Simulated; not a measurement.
# NaRhO2: properties at the relaxed cell, part 2 of 4

The task, for NaRhO2: see how the gap depends on the functional.

DFT PBE, scalar-relativistic, plane waves, PAW. Steps at another level of theory say so in their titles or inputs.

### Step 3. Variant: ecutwfc 350 eV, hubbard.sites [{species: Rh, l: d, u_eff: 6.0}], hubbard.double_counting amf, scf.algorithm density_mixing

input.yaml reads:

```yaml
crystal:
  lattice:
    - [1.5784141814, 0.9112978525, 5.1652623822]
    - [-1.5784141814, 0.9112978525, 5.1652623822]
    - [0.0, -1.8225957051, 5.1652623822]
  atoms:
    - { symbol: Na, position: [0.0, 0.0, 0.0] }
    - { symbol: Rh, position: [0.5, 0.5, 0.5], spin: 1.0 }
    - { symbol: O, position: [0.2323443011, 0.2323443011, 0.2323443011] }
    - { symbol: O, position: [0.7676556989, 0.7676556989, 0.7676556989] }
basis:
  ecutwfc: "350 eV"
kpoints:
  mp_grid: { grid: [12, 12, 12] }
hamiltonian:
  xc: r2scan
  hubbard: { sites: [{ species: Rh, l: d, u_eff: 6.0 }], double_counting: amf }
scf:
  occupations: { method: gaussian, width: 0.02 }
  algorithm: density_mixing
output:
  forces: true
  eigenvalues: true
  stress: true
magnetization:
  spin_polarized: true
```

Run with:

```sh
$ dft run input.yaml --threads 1 --pin off --max-ram 2560MiB --backend cpu --events-out ev --progress --plain --runs-dir out
```

Log:

```text
Warning: basis.ecutwfc = 350 eV is below the records' recommended 500 eV, and the density's cutoff is lower with it unless basis.ecutrho_ratio is high enough to keep the records' density cutoff: compare with a run at a higher cutoff
Warning: RAYON_NUM_THREADS=1 ignored (pool sized by the plan → 1); use --threads N
basis.fft_grid_basis auto: the FFT boxes are laid along the combinations [[1, 0, -1], [0, 1, -1], [0, 0, 1]] of the cell's own vectors, 3.157, 3.157 and 5.477 Å long. The dense box has 20×20×36 points. Along the cell's own vectors, as sized, it would have 36×36×36, 3.24 times as many. Of the 12 symmetry operations that the crystal satisfies within crystal.symmetry.tolerance (time reversal apart; of a slab, those that keep its plane) the dense box along the cell's own vectors carries 12, and the one as laid loses 8 of those. basis.fft_grid_basis: typed keeps the cell's own vectors: state it where this run's energies or levels are differenced outside the engine with another run's, or held beside a run that keeps those vectors.
Na: projections on atomic orbitals take those of the free atom [He] 2s2 2p6 3s1, of charge +0.00 (hamiltonian.pseudopotentials.projection_atoms); the dataset's partial waves leave at most 1.8e-8 of an orbital's norm unspanned inside its sphere
Rh: projections on atomic orbitals take those of the free atom [Ar 3d10] 4s2 4p6 4d8 5s1, of charge +0.00 (hamiltonian.pseudopotentials.projection_atoms); the dataset's partial waves leave at most 8.9e-6 of an orbital's norm unspanned inside its sphere
O: projections on atomic orbitals take those of the free atom [He] 2s2 2p4, of charge +0.00 (hamiltonian.pseudopotentials.projection_atoms); the dataset's partial waves leave at most 1.9e-8 of an orbital's norm unspanned inside its sphere
Engine: dft, aarch64-unknown-linux-gnu
Pseudopotentials: kind: paw
Pseudopotential: Na, paw, valence charge 9, recommended cutoff 500 eV (meta_gga), Na.paw
Pseudopotential: Rh, paw, valence charge 17, recommended cutoff 500 eV (meta_gga), Rh.paw
Pseudopotential: O, paw, valence charge 6, recommended cutoff 500 eV (meta_gga), O.paw
Functional definition: r2SCAN
  parameter k0 = 0.174
  parameter k1 = 0.065
  parameter a1 = 4.9479
  exchange = r2scan_x(k0 = k0, k1 = k1, a1 = a1)
  correlation = r2scan_c
Crystal: 4 atoms, lattice volume = 44.578 Å³
Basis set: ecut = 350 eV, 663 PW (Γ), FFT grids on a1−a3, a2−a3, a3, exchange–correlation on 80×80×144 points (64 copies of the dense FFT grid, shifted against one another)
Bands: 24, of which v1, the nominal top of the filled ones, is band 19 counted from 1 (18 counted from 0)
Symmetry: 12 space group operations
Space group: R-3m (ITA 166), of the structure as read, at distance tolerance 3.5e-5 Å
Magnetic group: BNS 166.97 (UNI 1327), of the structure as read, at distance tolerance 3.5e-5 Å
k-points: 189 of 1728
Non-local potential: Na, projectors of the file, l = 0: 3, l = 1: 2, l = 2: 1
Non-local potential: Rh, projectors of the file, l = 0: 3, l = 1: 2, l = 2: 2, l = 3: 1
Non-local potential: O, projectors of the file, l = 0: 2, l = 1: 2, l = 2: 1
PAW form: soft (Blöchl's): semilocal exchange-correlation on the pseudo side does not see the compensation charge
PAW frozen core: Na, regenerated for the run's functional (the file was generated under x = pbe(κ = 0.804, μ = 0.2195149727645171), c = pbe(β = 0.06672455060314922))
PAW frozen core: Rh, regenerated for the run's functional (the file was generated under x = pbe(κ = 0.804, μ = 0.2195149727645171), c = pbe(β = 0.06672455060314922))
PAW frozen core: O, regenerated for the run's functional (the file was generated under x = pbe(κ = 0.804, μ = 0.2195149727645171), c = pbe(β = 0.06672455060314922))
PAW one-centre angular grid: Na, 302 points (default); XC on 339 of its mesh's 2595 points in the sphere
PAW one-centre angular grid: Rh, 590 points (default); XC on 160 Gauss nodes
PAW one-centre angular grid: O, 302 points (default); XC on 160 Gauss nodes
Initial density: superposition of atomic densities (chi_scale 0.1, normalization cell, long waves kept (reshape's long-wave potential 0.17 eV rms))
Starting moments: Σ|m| = 1 μB on 1 of 4 sites
Initial wavefunctions: pseudopotential atomic-orbital guess
Functional: x = r2scan, c = r2scan; τ floored in thin density (d = 2e-4 eV/Å³)
SCF iter   1: F=—  HF=-9042.888856 eV  |F-HF|=—  |Δ(HF+E_count)|=         —  Δρ=1.00e-1 (↑1.00e-1 ↓7.70e-2)  dr2=9.44e0  dr2_τ=1.49e-1  dr2_m=5.10e-1  M=0.000 μB ∫|m|=0.225 μB  β_m=0.30  ethr=3.10e-3  ⟨swp⟩=5.1  Hψ=34763  notcnv=0
preconditioner: auto → none  [insulator: Δε(μ)=0.216 eV  Ē_g=12.019 eV  σ=0.020 eV  W_gap=1.00  n_scr=16 (ndim 8)  ℏωp=26.1 eV  f_vac=0.000  D(μ)=0.00/eV (n_scr^D=0)  ε∞_Penn≈5.7]
SCF iter   2: F=—  HF=-9042.458182 eV  |F-HF|=—  |Δ(HF+E_count)|=   4.31e-1  Δρ=6.07e-2 (↑5.00e-2 ↓6.07e-2)  dr2=1.27e0  dr2_τ=7.72e-2  dr2_m=2.62e-1  M=0.000 μB ∫|m|=0.215 μB  β_m=0.30  ethr=3.10e-3  ⟨swp⟩=3.0  Hψ=21865  notcnv=0  defer=378  κ⁻¹=1.0e0(r=1)
SCF iter   3: F=—  HF=-9042.974931 eV  |F-HF|=—  |Δ(HF+E_count)|=   5.17e-1  Δρ=4.21e-2 (↑4.21e-2 ↓4.07e-2)  dr2=6.70e-1  dr2_τ=1.68e-2  dr2_m=1.44e-1  M=0.000 μB ∫|m|=0.170 μB  β_m=0.30  ethr=3.10e-3  ⟨swp⟩=2.0  Hψ=13608  notcnv=0  defer=378  κ⁻¹=6.1e-2(r=2)
SCF iter   4: F=—  HF=-9043.365476 eV  |F-HF|=—  |Δ(HF+E_count)|=   3.91e-1  Δρ=2.40e-2 (↑2.24e-2 ↓2.40e-2)  dr2=1.10e-1  dr2_τ=6.52e-3  dr2_m=7.53e-2  M=0.000 μB ∫|m|=0.151 μB  β_m=0.30  ethr=1.76e-3  ⟨swp⟩=2.0  Hψ=14492  notcnv=0  defer=378  κ⁻¹=8.1e-3(r=3)
SCF iter   5: F=—  HF=-9043.602534 eV  |F-HF|=—  |Δ(HF+E_count)|=   2.37e-1  Δρ=1.18e-2 (↑1.18e-2 ↓1.13e-2)  dr2=1.15e-2  dr2_τ=8.14e-4  dr2_m=4.03e-2  M=0.000 μB ∫|m|=0.130 μB  β_m=0.30  ethr=2.90e-4  ⟨swp⟩=2.5  Hψ=14458  notcnv=0  defer=378  κ⁻¹=3.2e-4(r=4)
SCF iter   6: F=—  HF=-9043.716590 eV  |F-HF|=—  |Δ(HF+E_count)|=   1.14e-1  Δρ=8.38e-3 (↑8.38e-3 ↓6.46e-3)  dr2=4.59e-3  dr2_τ=3.92e-4  dr2_m=2.21e-2  M=0.000 μB ∫|m|=0.111 μB  β_m=0.30  ethr=3.02e-5  ⟨swp⟩=2.1  Hψ=18245  notcnv=0  defer=378  κ⁻¹=8.3e-6(r=5)
SCF iter   7: F=—  HF=-9043.777882 eV  |F-HF|=—  |Δ(HF+E_count)|=   6.13e-2  Δρ=6.41e-3 (↑6.41e-3 ↓4.82e-3)  dr2=3.60e-3  dr2_τ=1.93e-4  dr2_m=1.24e-2  M=0.000 μB ∫|m|=0.096 μB  β_m=0.30  ethr=1.21e-5  ⟨swp⟩=2.2  Hψ=13039  notcnv=0  defer=378
Mixer restart at iter 7: flushing history
spin-set hold released at iteration 7 (site moments contracting): the magnetisation degrees of freedom join the quasi-Newton model from the next iteration; the mixer history was flushed
SCF iter   8: F=—  HF=-9043.810440 eV  |F-HF|=—  |Δ(HF+E_count)|=   3.26e-2  Δρ=4.67e-3 (↑4.67e-3 ↓3.85e-3)  dr2=1.35e-3  dr2_τ=1.11e-4  dr2_m=7.03e-3  M=0.000 μB ∫|m|=0.083 μB  β_m=0.30  ethr=9.48e-6  ⟨swp⟩=2.1  Hψ=13152  notcnv=0  defer=378  κ⁻¹=1.0e0(r=1)
SCF iter   9: F=—  HF=-9043.847889 eV  |F-HF|=—  |Δ(HF+E_count)|=   3.74e-2  Δρ=1.73e-3 (↑1.73e-3 ↓9.80e-4)  dr2=5.50e-4  dr2_τ=2.29e-5  dr2_m=4.27e-4  M=0.000 μB ∫|m|=0.047 μB  β_m=0.30  ethr=3.56e-6  ⟨swp⟩=2.2  Hψ=18254  notcnv=0  defer=378  κ⁻¹=8.3e-3(r=2)
SCF iter  10: F=—  HF=-9043.848223 eV  |F-HF|=—  |Δ(HF+E_count)|=   3.34e-4  Δρ=1.19e-3 (↑1.19e-3 ↓9.12e-4)  dr2=1.76e-4  dr2_τ=1.44e-5  dr2_m=2.67e-4  M=0.000 μB ∫|m|=0.039 μB  β_m=0.30  ethr=1.45e-6  ⟨swp⟩=1.9  Hψ=12679  notcnv=0  defer=378  κ⁻¹=1.2e-3(r=3)
SCF iter  11: F=—  HF=-9043.848733 eV  |F-HF|=—  |Δ(HF+E_count)|=   5.09e-4  Δρ=5.13e-4 (↑4.34e-4 ↓5.13e-4)  dr2=1.32e-5  dr2_τ=1.71e-6  dr2_m=8.45e-5  M=0.000 μB ∫|m|=0.022 μB  β_m=0.30  ethr=4.63e-7  ⟨swp⟩=2.0  Hψ=15876  notcnv=0  defer=378  κ⁻¹=6.9e-5(r=4)
SCF iter  12: F=—  HF=-9043.848839 eV  |F-HF|=—  |Δ(HF+E_count)|=   1.06e-4  Δρ=3.52e-4 (↑3.06e-4 ↓3.52e-4)  dr2=7.11e-6  dr2_τ=9.99e-7  dr2_m=3.78e-5  M=0.000 μB ∫|m|=0.015 μB  β_m=0.30  ethr=3.47e-8  ⟨swp⟩=2.0  Hψ=15879  notcnv=0  defer=378  κ⁻¹=5.7e-5(r=5)
SCF iter  13: F=—  HF=-9043.848917 eV  |F-HF|=—  |Δ(HF+E_count)|=   7.82e-5  Δρ=1.17e-4 (↑8.69e-5 ↓1.17e-4)  dr2=2.62e-6  dr2_τ=1.23e-7  dr2_m=1.46e-6  M=0.000 μB ∫|m|=0.003 μB  β_m=0.30  ethr=1.87e-8  ⟨swp⟩=2.0  Hψ=15876  notcnv=0  defer=378  κ⁻¹=9.5e-6(r=6)
SCF iter  14: F=—  HF=-9043.848920 eV  |F-HF|=—  |Δ(HF+E_count)|=   2.85e-6  Δρ=4.53e-5 (↑3.30e-5 ↓4.53e-5)  dr2=3.24e-7  dr2_τ=1.70e-8  dr2_m=2.95e-7  M=0.000 μB ∫|m|=0.002 μB  β_m=0.30  ethr=6.88e-9  ⟨swp⟩=2.0  Hψ=15498  notcnv=0  defer=378  κ⁻¹=1.5e-6(r=7)
SCF iter  15: F=—  HF=-9043.848920 eV  |F-HF|=—  |Δ(HF+E_count)|=   5.82e-7  Δρ=3.05e-5 (↑1.49e-5 ↓3.05e-5)  dr2=9.64e-8  dr2_τ=4.29e-9  dr2_m=1.30e-7  M=0.000 μB ∫|m|=0.001 μB  β_m=0.30  ethr=2.63e-10  ⟨swp⟩=9.7  Hψ=39420  notcnv=0  κ⁻¹=7.4e-7(r=8)
iter 16 did not close the SCF: its close was put off for a magnetic moment that had not settled (scf_convergence_deferred on its scf_iter line)
SCF iter  16: F=-9043.848921 eV  HF=-9043.848921 eV  |F-HF|=8.32e-8  |Δ(HF+E_count)|=   4.41e-7  Δρ=1.80e-5 (↑7.79e-6 ↓1.80e-5)  dr2=2.97e-8  dr2_τ=1.21e-9  dr2_m=5.03e-8  M=0.000 μB ∫|m|=0.001 μB  β_m=0.30  ethr=2.54e-10  ⟨swp⟩=4.7  Hψ=32399  notcnv=0  κ⁻¹=1.8e-7(r=8)
iter 17 did not close the SCF: its close was put off for a magnetic moment that had not settled (scf_convergence_deferred on its scf_iter line)
SCF iter  17: F=-9043.848921 eV  HF=-9043.848921 eV  |F-HF|=3.54e-8  |Δ(HF+E_count)|=   1.69e-7  Δρ=8.48e-6 (↑8.27e-6 ↓8.48e-6)  dr2=4.02e-9  dr2_τ=4.37e-10  dr2_m=2.55e-8  M=0.000 μB ∫|m|=0.001 μB  β_m=0.30  ethr=7.83e-11  ⟨swp⟩=1.6  Hψ=27980  notcnv=0  κ⁻¹=2.5e-6(r=8)
iter 18 did not close the SCF: its close was put off for a magnetic moment that had not settled (scf_convergence_deferred on its scf_iter line)
SCF iter  18: F=-9043.848921 eV  HF=-9043.848921 eV  |F-HF|=2.07e-8  |Δ(HF+E_count)|=   6.69e-8  Δρ=7.32e-6 (↑7.32e-6 ↓5.04e-6)  dr2=1.06e-9  dr2_τ=2.49e-10  dr2_m=1.52e-8  M=0.000 μB ∫|m|=0.000 μB  β_m=0.30  ethr=1.06e-11  ⟨swp⟩=1.1  Hψ=26680  notcnv=0  κ⁻¹=5.5e-6(r=8)
iter 19 did not close the SCF: its close was put off for a magnetic moment that had not settled (scf_convergence_deferred on its scf_iter line)
SCF iter  19: F=-9043.848921 eV  HF=-9043.848921 eV  |F-HF|=9.39e-9  |Δ(HF+E_count)|=   4.77e-8  Δρ=5.40e-6 (↑5.40e-6 ↓2.80e-6)  dr2=1.47e-9  dr2_τ=1.19e-10  dr2_m=6.49e-9  M=0.000 μB ∫|m|=0.000 μB  β_m=0.30  ethr=2.80e-12  ⟨swp⟩=1.0  Hψ=26638  notcnv=0  κ⁻¹=5.8e-6(r=8)
iter 20 did not close the SCF: its close was put off for a magnetic moment that had not settled (scf_convergence_deferred on its scf_iter line)
SCF iter  20: F=-9043.848921 eV  HF=-9043.848921 eV  |F-HF|=6.98e-10  |Δ(HF+E_count)|=   3.65e-8  Δρ=1.45e-6 (↑1.45e-6 ↓1.13e-6)  dr2=5.35e-10  dr2_τ=2.54e-11  dr2_m=2.13e-10  M=0.000 μB ∫|m|=0.000 μB  β_m=0.30  ethr=2.80e-12  ⟨swp⟩=1.0  Hψ=32123  notcnv=0  κ⁻¹=5.2e-6(r=8)
iter 21 did not close the SCF: its close was put off for a magnetic moment that had not settled (scf_convergence_deferred on its scf_iter line)
SCF iter  21: F=-9043.848921 eV  HF=-9043.848921 eV  |F-HF|=3.47e-10  |Δ(HF+E_count)|=  9.26e-10  Δρ=1.04e-6 (↑1.04e-6 ↓8.70e-7)  dr2=2.78e-10  dr2_τ=1.45e-11  dr2_m=1.24e-10  M=0.000 μB ∫|m|=0.000 μB  β_m=0.30  ethr=1.41e-12  ⟨swp⟩=1.0  Hψ=25051  notcnv=0  κ⁻¹=3.0e-5(r=8)
SCF iter  22: F=-9043.848921 eV  HF=-9043.848921 eV  |F-HF|=3.46e-11  |Δ(HF+E_count)|=  6.04e-10  Δρ=3.25e-7 (↑2.61e-7 ↓3.25e-7)  dr2=4.98e-12  dr2_τ=1.01e-12  dr2_m=3.29e-11  M=0.000 μB ∫|m|=0.000 μB  ethr=1.00e-12  ⟨swp⟩=1.0  Hψ=25887  notcnv=0
WARN: the starting moments were not kept: the SCF closed with an absolute magnetisation of 8.8e-6 μB, where they sum to 1 μB in size (1 site). That is at most 0.1 of that sum. Measured as dr2_m measures the in/out step, that magnetisation stands 2.8e-11 eV from none, at or under the dr2_threshold of 1.0e-7 eV: it is no larger than a step whose dr2_m would equal this threshold. The system may hold no moment; this SCF shows only that its start led to no more than that. To try another start: raise the starting moments (crystal.atoms[].spin, magnetization.per_species, magnetization.initial_magnetization, or on a non-collinear deck that types none of these the spinor_matrix: blocks that start its atoms; where the total moment is fixed, keep their sum and leave initial_magnetization as it is; typed ones take the place of any that the run laid by itself, positive ones on a crystal's lanthanoids without a Hubbard term where scf.initial_density.shell_occupations: [] is typed) or, if the notice of its spin-set hold's release reads "site moments contracting" or "site moments show no strong build", lengthen the hold (scf.mixing.spin_hold: { on: { confirm: 4 } }). Each may lead to a state that holds a moment. A second SCF, from the converged charge density, with the starting moments and any scf.initial_density.shell_occupations laid on it anew, would have followed, and was not run: the deck does not ask for one (magnetization.retry_lost_moments is false, the default). To let it run, set magnetization.retry_lost_moments: true and run the deck again, where that key's refused combinations let it; where memory then withholds it, that run's warning says so.
SCF 1 converged in 22 iterations: F = -9043.848921 eV  dr2 = 4.98e-12
this state was not tested for a lower state beside it, because the mixer in use, unlike msr1, does not test its closes by its own steps (another_mixer; see scf.mixing.algorithm and scf.lower_state_search)
SCF converged after 22 iterations
Magnetization: 0.0000 μB (19.0000 up, 19.0000 down)
Absolute magnetization: 0.0000 μB (∫|ρ↑−ρ↓|, with the PAW one-centre terms)
Spin contamination: 0.0000 ħ² per cell (⟨S²⟩ above its minimum at these occupations)
Per-site moments (μB) at R_I (Å): [(5.6677872300377714e-8, 0.9909260888803048), (-3.3459546011168298e-6, 0.8610904277555944), (1.3009587732299374e-6, 0.8610904277555944), (1.3009587732257993e-6, 0.8610904277555944)]
Free energy (F): -9043.848921 eV
Harris-Foulkes:  -9043.848921 eV  (|F-HF|=3.46e-11)
Internal energy: -9043.848921 eV  (E = F + TS)
E sigma→0 (E₀):  -9043.848921 eV
Fermi energy:    11.498427 eV
--- Per-component energies (eV) ---
  E_band       = -444.084043
  E_kinetic    = 1044.668214
  E_local      = -3944.666610  (includes V_loc(G=0)·N_el)
  E_nonlocal   = 563.367356
  E_hartree    = 1418.754562
  E_xc         = -400.192019
  E_vxc        = -578.706104  (∫ρ·V_xc dr)
  E_hubbard    = -3.195532  (on-site DFT+U / exact-exchange correction)
  E_vhub       = -6.391060  (the Hubbard potential's part of the band-sum identity)
  E_paw        = -4190.287361  (= ΣΔE_a)
  E_vpaw       = -398.539046  (= ΣTr[D̂ρ^β])
  E_aug_tail   = 0.008912  (compensation charges beyond the density's cutoff)
  E_vtau       = 38.665123  (kinetic-family band-sum trace: ∫τ·v_τ [+ j·A + Jᵃ·Aᵃ] dr)
  E_ewald      = -3531.846335
  E_core_change = -0.460109  (= ΣΔE_core)
  E_smearing   = -0.000000  (= −TS)
  E_closure    = -0.000000  (closes the sum)
  Σ components = -9043.848921   (vs F -9043.848921, Δ=0.00e0)
DFT+U double counting: amf (around mean field; hamiltonian.hubbard.double_counting)
--- Forces (eV/Å), atoms counted from 1 ---
  atom   1  Na    -0.00000000     0.00000000    -0.00000000
  atom   2  Rh    -0.00000000     0.00000000     0.00000000
  atom   3  O      0.00000000    -0.00000000     0.32324104
  atom   4  O     -0.00000000     0.00000000    -0.32324104
  max |Σ_I F_I| component: 5.55e-17 eV/Å
--- Stress (GPa, compression-positive) ---
       -4.379135      -0.000000       0.000000
       -0.000000      -4.379135      -0.000000
        0.000000      -0.000000       0.575616
  P = ⅓ Tr σ = -2.7276 GPa (-27.276 kbar)
--- Band table (eV; the first three rows and the last of 378) ---
  k-point 0 ↑: bands = ["-71.1723", "-42.3100", "-38.2064", "-38.2064", "-38.0395", "-12.8058", "-12.6811", "-12.6811", "-9.2317", "-7.7488", "3.3525", "4.7969", "4.7969", "7.2451", "7.2451", "8.4571", "8.4571", "8.5086", "9.3136", "14.4099", "14.6301", "14.6301", "18.4281", "21.1674"]
  k-point 1 ↑: bands = ["-71.1715", "-42.3092", "-38.2146", "-38.2083", "-38.0381", "-12.8010", "-12.6938", "-12.6833", "-9.1651", "-7.7623", "3.4607", "4.7045", "4.8953", "7.0488", "7.0612", "8.3027", "8.5921", "8.5942", "9.3689", "14.3766", "14.5990", "14.7901", "18.7306", "21.2375"]
  k-point 2 ↑: bands = ["-71.1693", "-42.3070", "-38.2366", "-38.2133", "-38.0344", "-12.7880", "-12.7278", "-12.6892", "-8.9815", "-7.7992", "3.7482", "4.5023", "5.1830", "6.5474", "6.6590", "8.1254", "8.7484", "8.7857", "9.3980", "13.9177", "14.5379", "15.6817", "19.3737", "21.4672"]
  k-point 188 ↓: bands = ["-71.1718", "-42.3092", "-38.2064", "-38.2064", "-38.0392", "-12.8295", "-12.6811", "-12.6811", "-9.0430", "-7.9451", "3.8397", "4.8144", "4.8144", "7.2714", "7.2714", "7.3254", "8.3873", "8.3873", "9.4849", "14.6844", "14.6844", "16.6664", "16.8758", "20.5202"]
Occupation matrices written to <dir>
```

Run time: 66 s. Hardware: 1 thread of Arm Neoverse V2, shared host; peak memory 0.61 GiB.

| run | ending | energy change | pressure (GPa) | gap (eV) | force (eV/Å) | cycles | time |
| --- | --- | --- | --- | --- | --- | --- | --- |
| step 2 | converged | 0 | -5.0 | 1.68 | 0.04 | 17 | 3.3 min |
| variant | converged | -654.6 meV/atom (U changed: no physical gain or loss) | -2.7 | 3.69 | 0.32 | 22 | 66 s |

Changing the cutoff, Hubbard U and solver moves the energy by -654.6 meV/atom, and the pressure goes from -5.0 to -2.7 GPa, the gap on the mesh goes from 1.68 to 3.69 eV and the largest force goes from 0.04 to 0.32 eV/Å. The U term adds an energy of its own, so the shift says nothing about which run is better. The log warns that the cutoff is under what these potentials recommend, so the shift holds truncation error.

### Step 4. Seeking the band edges over the whole zone (r2SCAN)

input.yaml reads:

```yaml
crystal:
  lattice:
    - [1.5784141814, 0.9112978525, 5.1652623822]
    - [-1.5784141814, 0.9112978525, 5.1652623822]
    - [0.0, -1.8225957051, 5.1652623822]
  atoms:
    - { symbol: Na, position: [0.0, 0.0, 0.0] }
    - { symbol: Rh, position: [0.5, 0.5, 0.5], spin: 1.0 }
    - { symbol: O, position: [0.2323443011, 0.2323443011, 0.2323443011] }
    - { symbol: O, position: [0.7676556989, 0.7676556989, 0.7676556989] }
basis:
  ecutwfc: 500
kpoints:
  mp_grid: { grid: [12, 12, 12] }
  band_path: { path: [VBM, CBM], npoints: 2 }
hamiltonian:
  xc: r2scan
scf:
  occupations: { method: gaussian, width: 0.02 }
output:
  forces: false
  stress: false
  eigenvalues: true
  populations: true
magnetization:
  spin_polarized: true
checkpoint:
  read: start.run
  write: ck
  compress: false
  write_wavefunctions: false
  write_every: 100000
```

Run with:

```sh
$ dft run input.yaml --threads 1 --pin off --max-ram 2560MiB --backend cpu --events-out ev --progress --plain --runs-dir out
```

Log, shortened:

```text
[...]
SCF converged after 2 iterations
Magnetization: 0.0000 μB (19.0000 up, 19.0000 down)
Absolute magnetization: 0.0000 μB (∫|ρ↑−ρ↓|, with the PAW one-centre terms)
Spin contamination: 0.0000 ħ² per cell (⟨S²⟩ above its minimum at these occupations)
Per-site moments (μB) at R_I (Å): [(2.7672011760946393e-8, 0.9909260888803048), (-3.731998505038957e-7, 0.8610904277555944), (9.415885024178008e-8, 0.8610904277555944), (9.415885030997015e-8, 0.8610904277555944)]
Free energy (F): -9041.230329 eV
[...]
E sigma→0 (E₀):  -9041.230329 eV
Fermi energy:    11.548272 eV
[...]
--- Band table (eV; the first three rows and the last of 378) ---
[... band rows left out ...]
[...]
--- Löwdin populations: 4 sites ---
  site symbol       q [e]    m [muB]
     0     Na      8.2372     0.0000
     1     Rh     15.9779    -0.0000
     2      O      6.8272     0.0000
     3      O      6.8272     0.0000
  spilling = 0.003433 (of n_electrons = 38.000000)
```

Run time: 46 s. Hardware: 1 thread of Arm Neoverse V2, shared host; peak memory 0.65 GiB.

start.run is the saved state of the run that this one goes on from.

(Continued in part 3 of 4.)
